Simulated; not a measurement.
# Al2Ru: how settings move the results

An exercise on one series of results from a longer session: the logs are not shown, and one member is left open.

Method: DFT PBEsol, scalar-relativistic, plane waves, PAW for the base; runs at other levels say so in their headings and inputs.

### The system as given

The structure is orthorhombic, space group Fddd (No. 70). The conventional cell has a = 4.705 Å, b = 7.980 Å, c = 8.783 Å, α = 90.00°, β = 90.00°, γ = 90.00°. Al (site symmetry 2) is surrounded by 5 Ru at 2.57 to 2.72 Å and 5 Al at 2.60 to 2.73 Å. Around Ru (site symmetry 222) lie 10 Al at 2.57 to 2.72 Å.

As a file:

```xyz
6
Lattice="0.0000 3.9898 4.3915 2.3525 0.0000 4.3915 2.3525 3.9898 0.0000" Properties=species:S:1:pos:R:3 pbc="T T T"
Al    1.1762    0.6309    2.1958
Al    1.1762    3.3590    2.1958
Al    2.3525    1.3640    4.3915
Al    2.3525    6.6156    4.3915
Ru    3.5287    5.9848    6.5873
Ru    2.3525    3.9898    4.3915
```

The structure comes from the Materials Project (structure only); it is used as listed.

The first run:

input.yaml

```yaml
crystal:
  lattice:
    - [0.0, 3.9898374997, 4.3915250777]
    - [2.3524746913, 0.0, 4.3915250777]
    - [2.3524746913, 3.9898374997, 0.0]
  atoms:
    - { symbol: Al, position: [0.07906103, 0.42093897, 0.07906103] }
    - { symbol: Al, position: [0.42093897, 0.07906103, 0.42093897] }
    - { symbol: Al, position: [0.17093897, 0.82906103, 0.17093897] }
    - { symbol: Al, position: [0.82906103, 0.17093897, 0.82906103] }
    - { symbol: Ru, position: [0.75, 0.75, 0.75] }
    - { symbol: Ru, position: [0.5, 0.5, 0.5] }
basis:
  ecutwfc: 420
kpoints:
  mp_grid: { grid: [6, 6, 6] }
hamiltonian:
  xc: pbesol
scf:
  occupations: { method: gaussian, width: 0.1 }
output:
  forces: true
  stress: true
  eigenvalues: true
```

Command:

```bash
dft run input.yaml --threads 1 --pin off --max-ram 2560MiB --backend cpu --events-out ev --progress --plain --runs-dir out
```

Among the steps run: Quick check of gap, pressure and forces; The base run; Relaxing with functional LDA; Relaxation, functional: PBEsol; Relaxation, functional: PBE; Relaxing with functional r2SCAN.

One of the session's tables, all rows but one given; the rest of the session is left out.

| functional | a (Å) | b (Å) | c (Å) | volume (Å³/atom) | gap on the mesh (eV) |
| --- | --- | --- | --- | --- | --- |
| LDA | 4.664 | 7.917 | 8.702 | 13.39 | 0.08 |
| PBEsol | ? | ? | ? | ? | ? |
| PBE | 4.738 | 8.053 | 8.835 | 14.05 | 0.09 |
| r2SCAN | 4.707 | 7.979 | 8.783 | 13.74 | 0.18 |

**Question.** Estimate the row for PBEsol.

**Answer.** a (Å): 4.701; b (Å): 7.975; c (Å): 8.770; volume (Å³/atom): 13.70; gap on the mesh (eV): 0.08. In the column «a (Å)» it lies between LDA (4.664) and r2SCAN (4.707).

Wall-clock times with 6 atoms in the input, where recorded: PBEsol single point (2 runs), 3.4 to 15 s each; PBEsol cell relaxation, 1.8 min; PBE cell relaxation, 1.8 min; LDA cell relaxation, 2.4 min; r2SCAN cell relaxation, 2.4 min. They ran on one thread of Intel Xeon 6975P-C (Granite Rapids) or Intel Xeon at 2.7 GHz. This isn't a like-for-like benchmark. The hosts were shared, so the times are rough. The program was a development build.
